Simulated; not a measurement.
**Band table of ZrRu**

```
Zr Ru
1.0
     3.01982    0.00000    0.00000
     0.00000    3.01982    0.00000
     0.00000    0.00000    3.01982
Zr Ru
1 1
Direct
  0.50000 0.50000 0.50000
  0.00000 0.00000 0.00000
```

The base volume is that of a database entry, so it needn't be at zero pressure; the structure needn't be the stable phase, at rest or compressed.

Level of theory: DFT with PBE, scalar-relativistic, in the program; a Γ-centred 11×11×11 k mesh, Fermi–Dirac smearing of 0.05 eV, no spin polarisation. LAPW: all electrons, basis error target 1 meV/atom.

This run: volume at 0.8 of the series' base cell.

Path points, in fractions of the reciprocal vectors: Γ (0.000, 0.000, 0.000), X (0.000, 0.500, 0.000), M (0.500, 0.500, 0.000), R (0.500, 0.500, 0.500). The distance column jumps between branches of the path. Levels in eV from the Fermi level; bands 23 to 32, counted from the lowest band of the run. The gap is zero, the pressure 71.4 GPa.

```
# k(1/Å) point b23 b24 b25 b26 b27 b28 b29 b30 b31 b32
0.000 Γ -7.29 -6.61 -6.61 -2.23 -2.23 -2.23 2.11 2.11 6.21 6.21
0.173 - -7.10 -6.53 -6.44 -2.25 -2.25 -2.18 1.86 2.21 5.53 5.53
0.347 - -6.56 -6.28 -5.93 -2.27 -2.27 -2.03 1.18 2.46 4.26 4.26
0.520 - -5.87 -5.76 -5.21 -2.29 -2.29 -1.81 0.25 2.75 3.02 3.02
0.694 - -5.35 -4.85 -4.44 -2.25 -2.25 -1.56 -0.74 2.00 2.00 2.78
0.867 - -4.80 -4.09 -3.78 -2.19 -2.19 -1.61 -1.35 1.31 1.31 2.37
1.040 X -4.51 -3.82 -3.46 -2.16 -2.16 -2.00 -1.27 1.07 1.07 2.09
1.214 - -4.54 -3.81 -3.74 -2.35 -2.29 -1.73 -1.24 0.88 1.65 2.48
1.387 - -4.89 -4.37 -3.41 -2.81 -2.53 -1.64 -0.23 0.70 2.80 3.14
1.560 - -5.44 -4.99 -3.36 -3.26 -2.59 -0.51 0.64 0.83 3.61 4.06
1.734 - -5.96 -5.48 -3.84 -3.81 -1.52 0.67 0.84 1.87 3.62 5.24
1.907 - -6.31 -5.78 -4.16 -4.16 -0.42 0.77 2.06 2.72 3.12 6.12
2.081 M -6.43 -5.88 -4.27 -4.27 0.11 0.92 2.66 2.66 2.98 6.37
2.326 - -6.20 -5.68 -4.16 -3.94 -0.78 0.31 2.23 2.59 2.84 5.64
2.571 - -5.71 -5.23 -3.83 -3.02 -2.42 -0.98 1.40 1.81 2.72 3.99
2.816 - -5.46 -5.21 -4.06 -3.34 -2.06 -1.90 1.09 1.56 2.42 2.70
3.061 - -6.01 -5.86 -5.42 -2.81 -2.35 -1.58 1.36 2.21 2.79 3.03
3.307 - -6.92 -6.40 -6.30 -2.39 -2.27 -2.01 1.82 2.13 4.86 4.92
3.552 Γ -7.29 -6.61 -6.61 -2.23 -2.23 -2.23 2.11 2.11 6.21 6.21
3.852 - -6.74 -6.23 -6.23 -2.42 -2.42 -1.84 1.93 1.93 3.93 5.50
4.153 - -5.43 -5.19 -5.19 -2.94 -2.94 -1.81 1.89 1.89 2.23 4.24
4.453 - -4.00 -4.00 -3.99 -3.50 -3.39 -3.39 2.26 2.26 3.26 3.26
4.753 - -4.59 -3.80 -3.80 -2.76 -2.76 -2.56 1.55 1.55 4.17 4.17
5.053 - -4.15 -3.50 -3.50 -2.40 -2.40 -2.02 0.61 0.61 5.80 5.80
5.354 R -3.11 -3.11 -3.11 -2.54 -2.54 -2.54 0.22 0.22 6.63 6.63
5.599 - -3.78 -3.77 -3.16 -2.86 -2.18 -1.83 0.34 0.56 5.83 6.33
5.844 - -4.47 -4.41 -3.45 -3.26 -2.12 -1.15 0.65 1.16 4.15 5.74
6.089 - -4.68 -4.64 -3.97 -3.31 -2.32 -1.00 0.98 1.49 2.29 5.39
6.335 - -4.40 -4.35 -4.30 -3.20 -2.43 -1.33 0.53 1.22 1.43 5.11
6.580 - -4.47 -3.93 -3.85 -2.82 -1.97 -1.84 -0.95 1.19 1.29 3.13
6.825 X -4.51 -3.82 -3.46 -2.16 -2.16 -2.00 -1.27 1.07 1.07 2.09
8.296 R -3.11 -3.11 -3.11 -2.54 -2.54 -2.54 0.22 0.22 6.63 6.63
8.470 - -3.46 -3.46 -3.29 -3.00 -2.02 -2.02 0.21 0.43 6.10 6.61
8.643 - -3.95 -3.83 -3.83 -3.78 -1.14 -1.14 0.19 0.74 5.07 6.56
8.816 - -4.94 -4.47 -4.07 -4.07 -0.09 -0.09 0.16 0.90 4.14 6.50
8.990 - -5.74 -5.17 -4.20 -4.20 0.13 0.94 1.06 1.06 3.48 6.43
9.163 - -6.25 -5.69 -4.26 -4.26 0.11 0.93 2.13 2.13 3.11 6.38
9.337 M -6.43 -5.88 -4.27 -4.27 0.11 0.92 2.66 2.66 2.98 6.37
```

Time and hardware: the run behind this (2 atoms in its input) needed 17 s on one thread of Intel Xeon Platinum 8488C (Sapphire Rapids), with a peak memory of 0.44 GiB. Command: `dft run input.yaml --threads 1 --pin off --max-ram 2048MiB --backend cpu --events-out ev --progress --plain --runs-dir out`. The host was shared with other jobs. The program was a development build.
